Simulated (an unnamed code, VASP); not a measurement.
# One calculation of MoSe2, two programs

```xyz
6
Lattice="3.2880 0.0000 0.0000 -1.6440 2.8475 0.0000 0.0000 0.0000 12.9000" Properties=species:S:1:pos:R:3 pbc="T T T"
Mo    1.6440    0.9492    9.6750
Mo    0.0000    1.8983    3.2250
Se    1.6440    0.9492    4.8375
Se    0.0000    1.8983   11.2875
Se    1.6440    0.9492    1.6125
Se    0.0000    1.8983    8.0625
```

Alike in both runs: task relaxation of cell and atoms; functional revPBE; k mesh 9 × 9 × 2; occupations fermi-dirac, width 0.05 eV; no spin polarisation.

|  | VASP | unnamed code |
| --- | --- | --- |
| version | VASP 6.6.1 | unnamed code |
| potentials or method | VASP PAW PBE potentials, release 64 (Mo_sv, Se) | unnamed-code PAW |
| plane-wave cutoff (eV) | 600 | 420 |
| valence electrons in the cell | 52 | 92 |

The unnamed code gave:

- relaxed volume (Å³/atom): 29.82
- relaxed cell length with the largest relative difference (Å): 18.498
- energy change over the relaxation (meV/atom): -78

Task: Estimate VASP's values.

Result: Relaxed volume (Å³/atom): 26.37; relaxed cell length with the largest relative difference (Å): 16.364; energy change over the relaxation (meV/atom): -77.

One of these differences is far larger than is usual between the two programs; its cause wasn't traced. The two sets of potentials don't hold the same shells in valence.

Caveats: the volume moved by over 15 %; this functional lacks dispersion, which binds the layers, so the pressure and a relaxed spacing across them are unreliable, and here the layers came unbound; the PAW data sets were made with another functional, which shifts forces and pressure a little (VASP); the volume moved by +31 % from the deposited cell, more than functionals usually miss (VASP); the plane-wave basis is chosen anew once the cell has moved, so the energies of steps on either side of that aren't comparable (unnamed code). Zero-point motion and thermal expansion aren't in these numbers. revPBE gives volumes clearly too large for solids.

Cost of the runs:

- unnamed code: 218 s of wall time on 2 threads of an Intel Xeon at 2.5 GHz (Skylake/Cascade Lake), started by `dft run input.yaml --threads 2 --pin off --max-ram 5632MiB --backend cpu --events-out ev --progress --plain --runs-dir out`.

Each time is that of a single run on a shared host, so it is rough. The unnamed code's time covers its whole relaxation, of 23 steps. The unnamed code was a development build.
